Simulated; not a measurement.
Crystal: TiAu.

```
Au Ti
1.0
     3.25400    0.00000    0.00000
     0.00000    3.25400    0.00000
     0.00000    0.00000    3.25400
Au Ti
1 1
Direct
  0.00000 0.00000 0.00000
  0.50000 0.50000 0.50000
```

Measurements of this composition are mostly on another form, of space group No. 51.

Base run:

```yaml
Program: an electronic-structure code
Functional: LDA
Potentials_or_basis: all-electron LAPW, scalar-relativistic
Cutoff: 244 eV (chosen from the basis error)
Basis_error_allowed: 0.001 eV/atom
k_mesh: 8 × 8 × 8
Occupations: gaussian, width 0.05 eV
Spin: no spin polarisation
```

Its results: band gap on the k mesh none (metal or under the smearing width); pressure -9.3 GPa.

Q: The run is repeated on the same cell with these changes: functional from LDA to RPBE; occupations from gaussian, width 0.05 eV to gaussian, width 0.1 eV. What comes out?

A: Band gap on the k mesh none (metal or under the smearing width); pressure 4.6 GPa.

Wall time of the runs with 2 atoms in the input: LDA single point, 11 s; RPBE single point, 13 s. They ran on one thread of Arm Neoverse V1. The times give a sense of scale, and aren't a controlled comparison. The hosts were shared, and the program was a development build.
